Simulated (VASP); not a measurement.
AgI in VASP: convergence with ENCUT

Crystal: AgI.

```
CELL_PARAMETERS angstrom
0.00000 3.23650 3.23650
3.23650 0.00000 3.23650
3.23650 3.23650 0.00000
ATOMIC_POSITIONS crystal
I 0.75044 0.75022 0.75011
Ag 0.00014 0.99537 0.00128
```

The cell isn't the ideal one: atoms moved at random, drawn with an rms of 0.02 Å.

```yaml
Program: VASP 6.6.1
Task: single point
Functional: PBEsol
Potentials_or_basis: VASP PAW PBE potentials, release 64 (I, Ag)
Cutoff: 200 eV
k_mesh: 5 × 5 × 5
Occupations: gaussian, width 0.02 eV
Spin: no spin polarisation
```

These are the settings of the first run; the series varies ENCUT, with any setting tied to it.

Hardware: 1 thread of AMD EPYC 7R13 Processor (Zen 3), with other jobs on the host.

```csv
ENCUT,"energy less the tightest run, at zero smearing (meV/atom)",largest force (eV/Å),gap on the mesh (eV),SCF cycles,CPU time (s),peak memory (GiB)
200 eV,81.03,0.043,1.217,13,13,0.11
250 eV,-1.14,0.047,1.186,12,12,0.12
300 eV,-3.26,0.046,1.182,12,18,0.14
350 eV,-0.22,0.046,1.186,12,20,0.14
400 eV,0.24,0.047,1.189,12,24,0.16
450 eV,0.15,0.047,1.189,12,26,0.17
500 eV,0.14,0.046,1.189,12,43,0.21
600 eV,0.10,0.046,1.190,12,54,0.25
800 eV,0.00,0.047,1.190,12,69,0.3
```

Against the tightest run, the energy stays within 1 meV/atom from 350 eV on; the largest force stays within 0.005 eV/Å from 200 eV on; the gap on the mesh stays within 0.01 eV from 250 eV on. The tightest run that finished is the yardstick and may itself not be fully converged.

Caveat, for the tightest run too: the PAW data sets were made with another functional, which shifts forces and pressure a little; spin-orbit coupling is left out, which moves the levels of the heavy elements.
